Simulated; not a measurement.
Relax this structure to zero stress and force, keeping its symmetry:

```
CELL_PARAMETERS angstrom
3.03966 -2.50078 0.00000
3.03966 2.50078 0.00000
0.00000 0.00000 5.09356
ATOMIC_POSITIONS crystal
H 0.94477 0.05523 0.82008
H 0.05523 0.94477 0.32008
Cl 0.76446 0.23554 0.00992
Cl 0.23554 0.76446 0.50992
```

Theory: DFT PBE, scalar-relativistic, plane waves, PAW.

Cutoff 420 eV; k points 6×6×4 on the computed 4-atom cell (Γ-centred); Gaussian smearing, width 0.02 eV; no spin polarisation.

What does it relax to?

The volume goes up by 5.72 Å³/atom to 25.08 Å³/atom, and the energy falls by 11.8 meV/atom. Final structure:
```
H Cl
1.0
     3.53118   -2.71968    0.00000
     3.53118    2.71968    0.00000
     0.00000    0.00000    5.22388
H Cl
2 2
Cartesian
  3.5312 -2.4267 4.2909
  3.5312 2.4267 1.6789
  3.5312 -1.5419 0.0449
  3.5312 1.5419 2.6569
```

Course of the relaxation (steps run on the plane waves of an earlier cell, and the basis is chosen afresh near the end, so energy and pressure can step there; trial steps that raised the energy were taken back; energies are free energies):

```tsv
step	E − E_final (meV/atom)	largest force component (eV/Å)	P (GPa)	V (Å³/atom)
1	11.8	0.009	0.88	19.36
2	6.7	0.029	0.52	20.73
3	4.1	0.116	-0.16	22.70
4	3.9	0.116	-0.26	23.69
5	5.2	0.275	0.49	23.99
6	3.4	0.017	0.01	23.64
7	3.2	0.005	0.00	23.61
8	3.1	0.000	0.00	23.62
9	3.1	0.001	0.00	23.67
10	0.6	0.006	0.07	23.67
11	0.5	0.006	0.08	24.06
12	0.9	0.151	-0.32	24.96
13	0.4	0.004	0.04	24.48
14	0.5	0.009	-0.02	25.09
15	0.5	0.001	0.00	25.08
16	0.5	0.004	0.01	25.09
17	0.5	0.003	0.01	25.08
18	0.0	0.002	0.01	25.08
```

The cell holds molecules, and where no dispersion correction was added their binding is poorly described.

Cost: 1 run of about 1.4 core-minutes, on Arm Neoverse V1 (shared hosts).